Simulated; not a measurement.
Computed with DFT PBE, scalar-relativistic, plane waves, PAW. All cells share a 420 eV cutoff and Γ-centred k meshes spaced at most 0.3 Å⁻¹ (0.19 for metals, 2π included).

Temperature and zero-point effects are left out. Larger cells and other orderings weren't all tried, so the list isn't exhaustive. No run is spin-polarised.

Order these relaxed structures of BaHCl by energy, lowest first, with the energy over the lowest of them.
A.

Space group Pnma (No. 62). a = 9.058 Å, b = 4.215 Å, c = 8.109 Å, α = 90.00°, β = 90.00°, γ = 90.00°
| atom | site | symmetry | x | y | z |
| --- | --- | --- | --- | --- | --- |
| Ba | 4c | .m. | 0.0327 | 0.2500 | 0.7819 |
| H | 4c | .m. | 0.5415 | 0.2500 | 0.4134 |
| Cl | 4c | .m. | 0.1901 | 0.2500 | 0.4222 |

B.

Space group P4/nmm:1 (No. 129). a = 4.416 Å, b = 4.416 Å, c = 7.266 Å, α = 90.00°, β = 90.00°, γ = 90.00°
```csv
atom,site,symmetry,x,y,z
Ba,2c,4mm,0.0000,0.5000,0.2066
H,2a,-4m2,0.0000,0.0000,0.0000
Cl,2c,4mm,0.0000,0.5000,0.6548
```

C.

Space group P4/nmm:1 (No. 129). a = 4.923 Å, b = 4.923 Å, c = 6.788 Å, α = 90.00°, β = 90.00°, γ = 90.00°
```
atom  site  symmetry       x       y       z
  Ba    2c       4mm  0.0000  0.5000  0.2849
   H    2b      -4m2  0.5000  0.5000  0.5000
  Cl    2a      -4m2  0.5000  0.5000  0.0000
```

B (0 meV/atom), C (109 meV/atom), A (155 meV/atom).

Wall-clock times, where recorded: PBE relaxation (2 runs, 2 atoms), 9.1 to 20 s each; PBE cell relaxation (5 runs), 32 s to 2.8 min each. They ran on one thread of Arm Neoverse V1 or Arm Neoverse V2 (where recorded). This isn't a like-for-like benchmark. Some hosts were shared, and the program was a development build.
